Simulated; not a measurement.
**KCdF3: excitons and shallow donors from band masses and screening**

These are results of an electronic-structure code, DFT PBE, scalar-relativistic, plane waves, PAW, not measurements.

Settings: cutoff 420 eV, Γ-centred mesh 6×6×6 on the computed 5-atom cell, Gaussian smearing of 0.02 eV; no spin polarisation.

Relaxed cell: Pm-3m, a = 4.459 Å, b = 4.459 Å, c = 4.459 Å, α = 90.00°, β = 90.00°, γ = 90.00°, 5 atoms in the primitive cell. Whether it is the stable form of this composition wasn't checked.

The calculation gives a Kohn–Sham gap of 3.09 eV, an electron mass of 0.453 mₑ and a hole mass of 0.971 mₑ (harmonic means over x, y, z and over the bands degenerate at each edge), and ε∞ = 2.40 (independent particles, mean of the diagonal).

Estimate the binding energy and radius of a Wannier–Mott exciton and of a shallow donor, and say whether the hydrogenic model can hold.

The reduced mass is μ = mₙmₕ/(mₙ + mₕ) = 0.309 mₑ, with mₙ and mₕ the band masses. With E_b = 13.606 eV × μ/ε² and a = 0.529 Å × ε/μ (μ in mₑ) the exciton has E_b = 727 meV and a = 4.1 Å. For a donor μ is the electron mass: 1066 meV and 2.8 Å. The radius isn't large against the shortest lattice vector (4.46 Å), so the continuum picture is doubtful and the numbers are only a scale. In a polar crystal the ions screen too, so a state bound more weakly than an optical phonon feels the larger static constant, which lowers the energy and widens the orbit. The other way, the small Kohn–Sham gap and the missing local fields make ε∞ too large and the masses tend to be too light, which underbinds. The edges lie at different points of the zone, so the exciton is indirect.

Symmetry holds off the tilts and polar distortions that many cubic perovskites undergo.

Cost: 4 runs of about 1.1 core-minutes in all, on Intel Xeon Platinum 8488C (Sapphire Rapids) (shared hosts).